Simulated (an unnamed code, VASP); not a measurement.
## Two plane-wave programs on Si

File INCAR:

```
ALGO = Normal
EDIFF = 1E-6
EDIFFG = -0.005
ENCUT = 600
GGA = PE
IBRION = 2
ISIF = 3
ISMEAR = -1
IVDW = 13
LASPH = True
LCHARG = False
LREAL = False
LWAVE = False
NELM = 60
NSW = 80
PREC = Accurate
SIGMA = 0.15
```

The input KPOINTS:

```
k-points
0
Gamma
  17 17 17
```

File POSCAR:

```
Si
1.0
    0.0000000000      1.6700000000      1.6700000000
    1.6700000000      0.0000000000      1.6700000000
    1.6700000000      1.6700000000      0.0000000000
Si
1
Direct
    0.0000000000      0.0000000000      0.0000000000
```

Input for the unnamed code:

```yaml
crystal:
  lattice:
    - [0.0, 1.67, 1.67]
    - [1.67, 0.0, 1.67]
    - [1.67, 1.67, 0.0]
  atoms:
    - { symbol: Si, position: [0.0, 0.0, 0.0] }
basis:
  ecutwfc: 450.0
kpoints:
  mp_grid:
    grid: [17, 17, 17]
hamiltonian:
  xc: pbe
  dispersion: d4
scf:
  occupations:
    method: fermi_dirac
    width: 0.15
relax:
  f_tol: 0.005
  max_steps: 60
  cell: {}
```

This isn't the form of Si at room conditions, which is diamond.

Alike in both runs: task relaxation of cell and atoms; functional PBE; dispersion D4; k mesh 17 × 17 × 17; occupations fermi-dirac, width 0.15 eV; no spin polarisation.

|  | VASP | unnamed code |
| --- | --- | --- |
| version | VASP 6.6.1 | unnamed code |
| potentials or method | VASP PAW PBE potentials, release 64 (Si) | plane waves, PAW |
| plane-wave cutoff (eV) | 600 | 450 |
| valence electrons in the cell | 4 | 4 |

The unnamed code gave:

| Property | Result |
| --- | --- |
| relaxed volume (Å³/atom) | 13.73 |
| relaxed cell length with the largest relative difference (Å) | 2.688 |
| energy change over the relaxation (meV/atom) | -828 |

Problem. Which values does VASP return?

Solution. Relaxed volume (Å³/atom): 13.73; relaxed cell length with the largest relative difference (Å): 2.688; energy change over the relaxation (meV/atom): -821.

Caveats: the volume moved by over 15 % (VASP); the volume moved by +47 % from the deposited cell, more than functionals usually miss; pairwise dispersion overbinds metals, which lowers pressure and volume. Zero-point motion and thermal expansion aren't in these numbers.
